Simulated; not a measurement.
# ZnSO4, space group F-43m: a convergence test of the plane-wave cutoff

Program: an electronic-structure code, Python API.

The cells in order, each with its output:

In [1]:
```python
import dft as az
import matplotlib.pyplot as plt
```

In [2]:
```python
cell = (
    az.Lattice.fcc(7.74561)
    .space_group(216)
    .atom("Zn", (0.25, 0.25, 0.75))
    .atom("S", (0.0, 0.0, 0.0))
    .atom("O", (0.10829, 0.10829, 0.89171))
    .primitive()
)
```

In [3]:
```python
cell.resolved().sites[-1]
```
Out [3]:
```text
Site(symbol='O', position=(0.89171, 0.89171, 0.89171), moment=None, axis=None, held=None, saved=None)
```

In [4]:
```python
setup = (
    cell.calculation()
    .functional(az.Functional.LDA)
    .kpoints(spacing=0.4)
    .occupations("Fixed")
    .stress()
)
```

In [5]:
```python
rows = []
for value in [300, 400, 500, 600, 700]:
    data = setup.basis(value).run(threads=1, backend="cpu").report
    rows.append((value, data["free_energy_ev"] / len(data["lattice"]["sites"]), data["n_iterations"], sum(data["stress_gpa"][i][i] for i in range(3)) / 3, data["n_pw"]))
```
```text
DeckWarning: basis.ecutwfc = 300 eV is below the records' recommended 420 eV, and the density's cutoff is lower with it unless basis.ecutrho_ratio is high enough to keep the records' density cutoff: compare with a run at a higher cutoff
DeckWarning: basis.ecutwfc = 400 eV is below the records' recommended 420 eV, and the density's cutoff is lower with it unless basis.ecutrho_ratio is high enough to keep the records' density cutoff: compare with a run at a higher cutoff
```

In [6]:
```python
print(" cutoff (eV)   F/atom (eV)    iterations       P (GPa)   plane waves")
for row in rows:
    print(f"{str(row[0]):>12s}  {row[1]:12.5f}  {row[2]:12d}  {row[3]:12.3f}  {row[4]:12d}")
```
```text
 cutoff (eV)   F/atom (eV)    iterations       P (GPa)   plane waves
         300   -1055.45289             7         0.807          1363
         400   -1055.80787             7         0.176          2085
         500   -1055.82126             8         0.226          2891
         600   -1055.82179             7         0.221          3839
         700   -1055.82214             7         0.218          4909
```

In [7]:
```python
# the last row is the reference
for row in rows[:-1]:
    shift = 1000 * (row[1] - rows[-1][1])
    print(f"{row[0]}: {shift:+.2f} meV/atom" + ("  (within 5 meV)" if abs(shift) < 5 else ""))
plt.figure(figsize=(4.5, 3))
plt.plot([str(row[0]) for row in rows], [1000 * (row[1] - rows[-1][1]) for row in rows], "o-")
plt.xlabel("cutoff (eV)")
plt.ylabel("F - F(last) (meV/atom)")
plt.tight_layout()
plt.savefig("ecut.png", dpi=100)
```
```text
300: +369.25 meV/atom
400: +14.27 meV/atom
500: +0.88 meV/atom  (within 5 meV)
600: +0.34 meV/atom  (within 5 meV)
```

From 500 eV on it stays within 5 meV an atom of the value at 700 eV; the first row (300 eV) is off by 369.3 meV and the last but one by 0.34 meV. The energy falls steadily, as expected when plane waves are added. The pressure moves from 0.81 to 0.22 GPa (the program's stress holds a Pulay correction, so it settles early).

Pressure is positive in compression. This cell is a computed structure, which may not be the phase found in nature. Warnings are shown shortened and without file and line. Shifts are counted from the last row, which is itself no proven limit. Wall time of the script: 9 s on 1 thread of Intel(R) Xeon(R) 6975P-C (Granite Rapids) (shared host), peak memory 0.51 GiB.
